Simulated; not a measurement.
Crystal: TePd.

```
Te Pd
1.0
     4.15210    0.00000    0.00000
    -2.07605    3.59582    0.00000
     0.00000    0.00000    5.67190
Te Pd
2 2
Cartesian
  2.0761 1.1986 4.2539
  0.0000 2.3972 1.4180
  0.0000 0.0000 2.8359
  0.0000 0.0000 0.0000
```

Below is the output of the program for this cell. Logs are shortened: lines on timing, memory, paths and dates and some standing lists are left out, and cuts for length are marked.

```text
Warning: RAYON_NUM_THREADS=2 ignored (pool sized by the plan → 2); use --threads N
Engine: dft, x86_64-unknown-linux-gnu
Pseudopotentials: kind: paw
Pseudopotential: Te, paw, valence charge 16, recommended cutoff 420 eV (normal), Te.paw
Pseudopotential: Pd, paw, valence charge 18, recommended cutoff 420 eV (normal), Pd.paw
Functional definition: revPBE
  parameter kappa = 1.245
  parameter beta = 0.06672455060314922
  exchange = pbe_x(kappa = kappa, mu = beta*pi^2/3)
  correlation = pbe_c(beta = beta)
Crystal: 4 atoms, lattice volume = 84.683 Å³
Basis set: ecut = 420 eV, 1645 PW (Γ), exchange–correlation on 60×60×80 points (8 copies of the dense FFT grid, shifted against one another)
Bands: 41, of which v1, the nominal top of the filled ones, is band 34 counted from 1 (33 counted from 0)
Symmetry: 24 space group operations
Space group: P63/mmc (ITA 194), of the structure as read, at distance tolerance 4.4e-5 Å
k-points: 24 of 245
Non-local potential: Te, projectors of the file, l = 0: 2, l = 1: 2, l = 2: 2, l = 3: 2
Non-local potential: Pd, projectors of the file, l = 0: 2, l = 1: 2, l = 2: 2, l = 3: 1
PAW form: soft (Blöchl's): semilocal exchange-correlation on the pseudo side does not see the compensation charge
PAW frozen core: Te, regenerated for the run's functional, and the local potential with it (the file was generated under x = pbe(κ = 0.804, μ = 0.2195149727645171), c = pbe(β = 0.06672455060314922))
PAW frozen core: Pd, regenerated for the run's functional, and the local potential with it (the file was generated under x = pbe(κ = 0.804, μ = 0.2195149727645171), c = pbe(β = 0.06672455060314922))
PAW one-centre angular grid: Te, 590 points (default); XC on 64 Gauss nodes
[... 88 lines left out ...]
  E_closure    = 0.000000  (closes the sum)
  Σ components = -27930.581958   (vs F -27930.581958, Δ=0.00e0)
--- Forces (eV/Å), atoms counted from 1 ---
  atom   1  Te     0.00000000     0.00000000     0.00000000
  atom   2  Te     0.00000000    -0.00000000    -0.00000000
  atom   3  Pd     0.00000000    -0.00000000    -0.00000000
  atom   4  Pd     0.00000000     0.00000000    -0.00000000
  max |Σ_I F_I| component: 2.89e-18 eV/Å
--- Stress (GPa, compression-positive) ---
       -0.042518      -0.000000       0.000000
        0.000000      -0.042518      -0.000000
        0.000000      -0.000000      -0.040268
  P = ⅓ Tr σ = -0.0418 GPa (-0.418 kbar)
--- Band table (eV; the first three rows and the last of 24) ---
  k-point 0: bands = ["-70.6706", "-70.6615", "-36.4648", "-36.4388", "-36.4388", "-36.4268", "-36.4268", "-36.3380", "-23.7200", "-23.7200", "-23.7187", "-23.7187", "-23.7147", "-23.7147", "-23.7085", "-23.7083", "-23.7063", "-23.7063", "0.7692", "2.8583", "7.7351", "8.7583", "8.7583", "9.6968", "10.4430", "10.4430", "10.8386", "10.8386", "11.7736", "11.7736", "12.7487", "12.7487", "13.4827", "14.1973", "15.3946", "15.3946", "16.3108", "16.7479", "19.0617", "19.0617", "21.8031"]
  k-point 1: bands = ["-70.6698", "-70.6624", "-36.4528", "-36.4376", "-36.4376", "-36.4280", "-36.4280", "-36.3502", "-23.7200", "-23.7200", "-23.7191", "-23.7191", "-23.7137", "-23.7137", "-23.7085", "-23.7083", "-23.7070", "-23.7070", "0.9092", "2.5497", "8.2235", "8.8878", "8.8878", "9.8474", "10.4979", "10.4979", "10.5343", "10.5343", "11.5031", "11.5031", "13.0265", "13.2986", "13.2986", "13.3333", "15.2673", "15.2673", "16.7771", "17.4867", "19.1253", "19.1253", "21.0230"]
  k-point 2: bands = ["-70.6675", "-70.6647", "-36.4346", "-36.4346", "-36.4309", "-36.4309", "-36.4212", "-36.3820", "-23.7198", "-23.7198", "-23.7195", "-23.7195", "-23.7115", "-23.7115", "-23.7089", "-23.7089", "-23.7084", "-23.7084", "1.3121", "1.9138", "9.2643", "9.2643", "9.3053", "9.8436", "9.8436", "10.0290", "10.7863", "10.7863", "11.1355", "11.1355", "12.1733", "12.2368", "14.1571", "14.1571", "14.8583", "14.8583", "17.7346", "18.2499", "19.3990", "19.3990", "20.0275"]
  k-point 23: bands = ["-70.6674", "-70.6646", "-36.4357", "-36.4354", "-36.4320", "-36.4317", "-36.4211", "-36.3819", "-23.7190", "-23.7187", "-23.7184", "-23.7179", "-23.7125", "-23.7124", "-23.7119", "-23.7092", "-23.7058", "-23.7058", "2.2537", "2.3350", "8.2889", "8.4536", "8.9306", "9.4238", "9.7816", "10.0342", "10.7801", "11.0716", "11.1216", "11.3254", "11.5039", "11.6300", "11.9772", "12.2438", "15.0255", "15.5780", "18.5256", "18.7093", "19.5109", "19.8697", "21.2849"]
--- Relaxed structure (4 steps of the walk, 3 accepted, 1 SCFs on fresh bases) ---
  F+E_penalty+E_count = -27930.58195770 eV   max|allowed force component| = 9.396e-18 eV/Å   (the final SCF, on the basis selected at the relaxed cell)
  cell:  # Å, volume = 90.0508 Å³
    - [4.237382050964745, -2.91360050792794e-33, 9.712001693093133e-34]
    - [-2.1186910254823723, 3.6696805016756757, -6.958710893500599e-34]
    - [6.633450832433919e-34, 0.0, 5.79111157103152]
  atoms:
    - { symbol: Te, position: [0.6666666666666666, 0.3333333333333333, 0.7499999999999999] }
    - { symbol: Te, position: [0.3333333333333333, 0.6666666666666667, 0.25] }
    - { symbol: Pd, position: [-3.294559807613289e-36, -1.740008537787906e-35, 0.5] }
    - { symbol: Pd, position: [2.15003538336075e-35, -1.7818524304802006e-35, 2.829636665531297e-36] }
```

Question: What input gives this log?

Answer: Relaxation of cell and atoms with revPBE, no spin polarisation. The files as run (others can give the same):

input.yaml
```yaml
crystal:
  lattice:
    - [4.1521, 0.0, 0.0]
    - [-2.07605, 3.5958240791, 0.0]
    - [0.0, 0.0, 5.6719]
  atoms:
    - { symbol: Te, position: [0.6666666667, 0.3333333333, 0.75] }
    - { symbol: Te, position: [0.3333333333, 0.6666666667, 0.25] }
    - { symbol: Pd, position: [0.0, 0.0, 0.5] }
    - { symbol: Pd, position: [0.0, 0.0, 0.0] }
hamiltonian:
  xc: revpbe
  pseudopotentials: { kind: paw }
kpoints:
  mp_grid: { grid: [7, 7, 5] }
scf:
  occupations: { method: fermi_dirac, width: 0.05 }
output:
  forces: true
  stress: true
  write_density: true
  write_potential: true
  elf: true
  volumetric_format: npy
relax:
  f_tol: 0.01
  max_steps: 40
  cell: { stress_tol: 0.05 }
```

Potentials or basis: built-in PAW.
Run with:
```sh
$ dft run input.yaml --threads 2 --pin off --max-ram 5632MiB --backend cpu --events-out ev --progress --plain --runs-dir out
```

Caveat: the plane-wave basis is chosen anew once the cell has moved, so the energies of steps on either side of that aren't comparable; the PAW data sets come from PBE, with cores solved anew for the run's functional, which leaves a small shift of forces and pressure.

The revPBE cell relaxation behind this (4 atoms in its input) took 3.7 s of wall time on 2 threads of AMD EPYC 9R45 (Zen 5), with a peak memory of 0.45 GiB. The host was shared, so the time is rough. The program was a development build.
